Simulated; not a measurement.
Where the states of Cu lie

```cif
data_structure
_symmetry_space_group_name_H-M 'I4/mmm'
_symmetry_Int_Tables_number 139
_cell_length_a 2.8856
_cell_length_b 2.8856
_cell_length_c 2.7522
_cell_angle_alpha 90.000
_cell_angle_beta 90.000
_cell_angle_gamma 90.000
_cell_volume 22.92
loop_
_atom_site_label
_atom_site_type_symbol
_atom_site_symmetry_multiplicity
_atom_site_Wyckoff_symbol
_atom_site_fract_x
_atom_site_fract_y
_atom_site_fract_z
_atom_site_occupancy
Cu1 Cu 2 a 0.00000 0.00000 0.00000 1
```

The runs use the primitive cell with vectors (-1.443, 1.443, 1.376), (1.443, -1.443, 1.376), (1.443, 1.443, -1.376) Å, to which the k mesh refers.

Structure from Materials Project entry mp-998890 (possibly hypothetical), not relaxed further.

Theory: DFT, r2SCAN, all-electron LAPW, scalar-relativistic.

The runs use a Γ-centred 18×18×18 k mesh, Fermi–Dirac smearing of 0.05 eV, basis error target 1 meV/atom, no spin polarisation.

Q: Where is the centre of the filled Cu 3d states between -14 eV and the top of the filled states?

A: -3.06 eV from the Fermi level.

Q: Tabulate the density of states.

A: States per eV and cell, averaged over 0.4 eV, from -9.8 to 6.8 eV, with energies (bin centres) from the Fermi level; empty bins are left out. The partial columns, the largest 2 alone, are projections on Löwdin-orthogonalised atomic shells (those that the program's projection atoms carry: the occupied ones and, for some elements, an empty d or f shell; other empty shells have no column), summed over atoms of an element. Weights on diffuse s and p shells depend on that basis and aren't pure angular character.
| E (eV) | total | Cu 3d | Cu 4s |
| --- | --- | --- | --- |
| -9.7 | 0.03 | 0.00 | 0.03 |
| -9.3 | 0.06 | 0.00 | 0.05 |
| -8.9 | 0.07 | 0.00 | 0.07 |
| -8.5 | 0.09 | 0.00 | 0.09 |
| -8.1 | 0.11 | 0.00 | 0.10 |
| -7.7 | 0.12 | 0.01 | 0.11 |
| -7.3 | 0.14 | 0.01 | 0.13 |
| -6.9 | 0.17 | 0.02 | 0.14 |
| -6.5 | 0.20 | 0.04 | 0.16 |
| -6.1 | 0.26 | 0.08 | 0.18 |
| -5.7 | 0.38 | 0.17 | 0.20 |
| -5.3 | 0.81 | 0.56 | 0.24 |
| -4.9 | 1.32 | 1.11 | 0.19 |
| -4.5 | 1.55 | 1.46 | 0.08 |
| -4.1 | 2.54 | 2.51 | 0.01 |
| -3.7 | 3.23 | 3.12 | 0.07 |
| -3.3 | 2.80 | 2.64 | 0.11 |
| -2.9 | 1.21 | 1.14 | 0.04 |
| -2.5 | 3.74 | 3.69 | 0.03 |
| -2.1 | 5.09 | 5.03 | 0.04 |
| -1.7 | 2.28 | 2.19 | 0.08 |
| -1.3 | 0.38 | 0.27 | 0.09 |
| -0.9 | 0.33 | 0.19 | 0.11 |
| -0.5 | 0.32 | 0.14 | 0.12 |
| -0.1 | 0.31 | 0.11 | 0.12 |
| 0.3 | 0.29 | 0.08 | 0.12 |
| 0.7 | 0.27 | 0.07 | 0.11 |
| 1.1 | 0.26 | 0.05 | 0.10 |
| 1.5 | 0.24 | 0.04 | 0.09 |
| 1.9 | 0.22 | 0.03 | 0.08 |
| 2.3 | 0.20 | 0.02 | 0.07 |
| 2.7 | 0.18 | 0.02 | 0.06 |
| 3.1 | 0.16 | 0.01 | 0.05 |
| 3.5 | 0.14 | 0.01 | 0.04 |
| 3.9 | 0.13 | 0.01 | 0.03 |
| 4.3 | 0.10 | 0.00 | 0.02 |
| 4.7 | 0.12 | 0.01 | 0.06 |
| 5.1 | 0.20 | 0.01 | 0.12 |
| 5.5 | 0.33 | 0.02 | 0.19 |
| 5.9 | 0.39 | 0.02 | 0.17 |
| 6.3 | 0.35 | 0.01 | 0.13 |
| 6.7 | 0.32 | 0.01 | 0.10 |

The run behind this took 52 s (wall time) on one thread of AMD EPYC 7R43 (Zen 3), with a peak memory of 0.61 GiB. The command was `dft run input.yaml --threads 1 --pin off --max-ram 2048MiB --backend cpu --events-out ev --progress --plain --runs-dir out`. The host was shared, so the time is rough. The program was a development build.
